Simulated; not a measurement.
## O vacancy in LiLa2HO3, calculated

Computed with a plane-wave PAW code (scalar-relativistic, PAW set soft_2): PBEsol, collinear spin, 420 eV cutoff, k-mesh 2×2×2 shifted by half a step.

The relaxed host crystal (Kohn–Sham gap 1.81 eV over the whole zone):

```xyz
7
Lattice="-1.7676 1.8695 6.3910 1.7676 -1.8695 6.3910 1.7676 1.8695 -6.3910" Properties=species:S:1:pos:R:3 pbc="T T T"
H     1.7676    0.0000    0.0000
La    0.0000    0.0000    4.6474
La    0.0000    0.0000    8.1347
Li    0.0000    0.0000    0.0000
O     0.0000    1.8695    0.0000
O     0.0000    0.0000   10.5306
O     0.0000    0.0000    2.2515
```

Supercell of 28 atoms, rows of the matrix [[1,1,1],[0,-2,-2],[-2,0,-2]] times the cell vectors; O vacancy at (0.500, 0.000, 0.500) in fractions of the cell above. Atoms are relaxed at the host's cell, from a start shaken by 0.05 Å near the defect; charged cells sit in a uniform background.

Distances from the empty O site (Å), by shell of the perfect crystal:

```
shell  perfect crystal            charge +2            charge +1             charge 0
 2 Li             1.87                 1.96                 1.92                 1.89
 4 La             2.48  2.60 (2.57 to 2.62)  2.56 (2.55 to 2.57)  2.56 (2.55 to 2.57)
  4 H             2.57                 2.42                 2.45                 2.43
  4 O             2.93  2.77 (2.74 to 2.81)  2.84 (2.83 to 2.86)  2.87 (2.86 to 2.89)
```

```json
{"charge": "+2", "moment of the cell (μB)": "0.00", "gap of the cell on the mesh (eV)": "2.14", "carriers": "none in the bands"}
{"charge": "+1", "moment of the cell (μB)": "1.00", "gap of the cell on the mesh (eV)": "0.59", "carriers": "none in the bands"}
{"charge": "0", "moment of the cell (μB)": "0.00", "gap of the cell on the mesh (eV)": "0.45", "carriers": "in a band of the host or near its edge"}
```

On this mesh the host's own supercell has a gap of 2.78 eV.

At charge 0 a carrier lies in a band of the host or at its edge (levels aligned by the semicore states), so it isn't shown to be bound to the defect (semilocal functionals spread carriers too far and can miss a bound one), and no level is taken from that state.

No formation energy is given, since the neutral cell holds a carrier in a band.

Caveats: at charge +2: net starting moment lost; at charge 0: net starting moment lost; semilocal functionals make gaps too small, which shifts levels too; small supercell, so energies and levels can be off by tenths of an eV; one random start near the defect, so other minima are possible.

Removing the oxide ion leaves a site that repels cations and attracts anions. At +2, Li and La therefore move outward, while the surrounding hydride and oxide ions move inward. Added electrons screen this effective charge: Li and O return steadily towards their host positions, whereas La recovers only between +2 and +1. Hydride breaks the pattern, staying near 2.42–2.45 Å in all three states. This suggests that lost anion–anion repulsion and the soft, polarizable hydride matter more there than the vacancy's charge.

The moment of 1.00 μB at +1, with no carrier in the bands, supports one unpaired electron in a defect state, probably an F-centre-like orbital in the cavity with some La 5d character. The zero moment at charge 0 doesn't establish a second electron paired in that orbital, so a doubly occupied F centre is not demonstrated. Nor does the hydride's inward displacement show that it can hop into the empty oxide site, which would require a migration path and its barrier.

Timing: 7 of the runs behind this took 3.5 s to 6.4 min of wall time each (median 58 s), on 8 threads of Arm Neoverse V1. For example: PBEsol single point (28 atoms), 3.5 s; PBEsol cell relaxation (7 atoms), 43 s; PBEsol relaxation (3 runs, 27 atoms), 58 to 84 s each; PBEsol phonon run, 6.4 min. Launch command: `dft run input.yaml --threads 8 --pin off --max-ram 14336MiB --backend cpu --events-out ev --progress --plain --runs-dir out`. Each time covers all that its run computed. The machines were shared, and the program was a development build.
